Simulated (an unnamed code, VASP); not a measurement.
One calculation of Mg, two programs

```
CELL_PARAMETERS angstrom
-1.47650 1.47650 1.47650
1.47650 -1.47650 1.47650
1.47650 1.47650 -1.47650
ATOMIC_POSITIONS crystal
Mg 0.00000 0.00000 0.00000
```

Alike in both runs: task electric field gradients; functional PBEsol; k mesh 16 × 16 × 16; occupations fermi-dirac, width 0.05 eV; no spin polarisation.

|  | VASP | unnamed code |
| --- | --- | --- |
| version | VASP 6.6.1 | unnamed code |
| potentials or method | VASP PAW PBE potentials, release 64 (Mg), cutoff 520 eV | all-electron PAW with datasets made for the crystal, scalar-relativistic |

```tsv
	VASP	unnamed code	unnamed code less VASP
Vzz of the field gradient on the site that differs most (V/Å²)	0.0	0.0	0.00
```

The unnamed code ran all-electron here, so the differences hold the error of VASP's frozen core and of both bases. The unnamed code warned: «band_levels_unverified».

Cost of the runs:

- unnamed code: 2.7 s of wall time on 1 thread of an Intel Xeon Platinum 8488C (Sapphire Rapids), started by `dft run input.yaml --threads 1 --pin off --max-ram 3072MiB --backend cpu --events-out ev --progress --plain --runs-dir out`.

Each time is that of a single run on a shared host, so it is rough. A run may also have computed things that aren't shown. The unnamed code was a development build. These times show the scale of the cost.
